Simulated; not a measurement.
**Band structure of YGa2**

```xyz
3
Lattice="4.2110 0.0000 0.0000 -2.1055 3.6468 0.0000 0.0000 0.0000 4.1120" Properties=species:S:1:pos:R:3 pbc="T T T"
Y     0.0000    0.0000    0.0000
Ga    0.0000    2.4312    2.0560
Ga    2.1055    1.2156    2.0560
```

Atom numbers follow the list: Y1, Ga2, Ga3.

The geometry is COD entry 1523309, unchecked; take it as a test cell.

Spin polarisation is left out, and whether a magnetic state lies lower isn't shown here.

The calculation used an electronic-structure code, DFT, LDA, all-electron LAPW, scalar-relativistic.

Numerical set-up: a Γ-centred 11×11×10 k mesh, Fermi–Dirac smearing of 0.03 eV, basis error target 1 meV/atom, no spin polarisation.

Points in fractions of the reciprocal vectors of this cell: Γ (0, 0, 0), M (0.5, 0, 0), K (0.333, 0.333, 0), A (0, 0, 0.5), L (0.5, 0, 0.5), H (0.333, 0.333, 0.5). The path runs Γ–M–K–Γ–A–L–H–A–L. Energies are in eV from the Fermi level; (×n) counts levels within 4 meV of each other, which need not be degenerate by symmetry.

(1) Metal or insulator at this level of theory?

(2) Tabulate bands 32 to 38, counted from the lowest band of the run, along the path.

## Answers

(1) No gap opens: metallic or semimetallic.

(2) 
```
k (1/Å)  point  band 32  band 33  band 34  band 35  band 36  band 37  band 38
   0.00      Γ    -9.79    -0.85    -0.85    -0.17    -0.04     1.02     2.94
   0.12           -9.73    -1.36    -0.86    -0.14    -0.09     1.55     2.92
   0.25           -9.54    -2.30    -0.91    -0.20    -0.11     2.23     2.87
   0.37           -9.24    -3.28    -0.99    -0.32    -0.16     2.08     2.79
   0.49           -8.83    -4.24    -1.09    -0.42    -0.35     2.19     2.70
   0.62           -8.32    -5.16    -1.19    -0.60    -0.49     2.62     2.63
   0.74           -7.73    -5.99    -1.26    -0.78    -0.52     2.58     3.20
   0.86      M    -7.32    -6.49    -1.29    -0.84    -0.53     2.57     3.39
   0.93           -7.30    -6.47    -1.70    -0.51    -0.44     2.36     3.33
   1.00           -7.25    -6.43    -2.27    -0.45     0.08     1.99     3.18
   1.07           -7.17    -6.38    -2.82    -0.36     0.58     1.60     2.99
   1.15           -7.06    -6.32    -3.33    -0.23     1.05     1.23     2.80
   1.22           -6.92    -6.30    -3.74    -0.07     0.90     1.50     2.62
   1.29           -6.74    -6.35    -4.01     0.12     0.61     1.93     2.46
   1.36      K    -6.52    -6.52    -4.10     0.35     0.35     2.33     2.33
   1.50           -7.14    -5.99    -3.82    -0.05     0.87     1.73     2.18
   1.64           -7.86    -5.32    -3.19    -0.29     1.14     1.46     2.18
   1.79           -8.52    -4.52    -2.41    -0.39     0.63     2.04     2.31
   1.93           -9.07    -3.59    -1.64    -0.35     0.23     2.51     2.58
   2.07           -9.46    -2.55    -1.09    -0.24    -0.02     2.60     2.68
   2.21           -9.71    -1.49    -0.88    -0.13    -0.10     1.69     2.91
   2.35      Γ    -9.79    -0.85    -0.85    -0.17    -0.04     1.02     2.94
   2.46           -9.75    -0.84    -0.80    -0.80     0.52     1.05     2.59
   2.57           -9.63    -1.64    -0.68    -0.68     1.05     1.15     2.07
   2.68           -9.44    -2.44    -0.47    -0.47     1.32     1.57     1.61
   2.79           -9.21    -3.17    -0.18    -0.18     1.24     1.24     1.54
   2.90           -8.97    -3.78     0.17     0.17     0.97     0.97     1.79
   3.01           -8.78    -4.19     0.55     0.55     0.80     0.80     1.95
   3.12      A    -8.71    -4.33     0.75     0.75     0.79     0.79     1.66
   3.24           -8.68    -4.26    -0.28     0.04     1.14     1.42     1.57
   3.36           -8.56    -4.03    -1.46    -0.60     0.92     1.27     1.91
   3.49           -8.38    -3.66    -2.58    -1.14     0.37     1.42     2.21
   3.61           -8.12    -3.58    -3.19    -1.57    -0.14     1.60     2.62
   3.73           -7.81    -4.43    -2.64    -1.88    -0.61     1.80     3.09
   3.86           -7.50    -5.07    -2.08    -2.07    -1.04     1.96     3.53
   3.98      L    -7.35    -5.33    -2.13    -1.66    -1.41     2.02     3.75
   4.05           -7.34    -5.35    -2.17    -1.64    -1.41     2.09     3.77
   4.12           -7.28    -5.43    -2.26    -1.58    -1.40     2.28     3.83
   4.19           -7.19    -5.55    -2.38    -1.50    -1.40     2.56     3.62
   4.26           -7.06    -5.72    -2.50    -1.39    -1.38     2.88     3.34
   4.33           -6.89    -5.94    -2.60    -1.36    -1.30     3.06     3.20
   4.41           -6.68    -6.18    -2.66    -1.32    -1.24     2.86     3.51
   4.48      H    -6.44    -6.44    -2.68    -1.26    -1.26     2.79     3.79
   4.62           -6.97    -5.82    -2.60    -1.59    -1.08     3.10     3.22
   4.76           -7.48    -5.05    -2.37    -2.18    -0.79     2.64     3.44
   4.90           -7.92    -4.12    -2.85    -1.99    -0.39     2.13     2.90
   5.04           -8.26    -3.45    -3.03    -1.48     0.14     1.71     2.39
   5.19           -8.51    -3.93    -1.79    -0.84     0.75     1.40     1.99
   5.33           -8.66    -4.23    -0.45    -0.08     1.18     1.36     1.69
   5.47      A    -8.71    -4.33     0.75     0.75     0.79     0.79     1.66
```

Cost: the run behind this (3 atoms in its input) needed 1.9 min of wall time on one thread of Arm Neoverse V2, with a peak memory of 0.75 GiB. Launch command: `dft run input.yaml --threads 1 --pin off --max-ram 4096MiB --backend cpu --events-out ev --progress --plain --runs-dir out`. The host was shared with other jobs. The program was a development build.
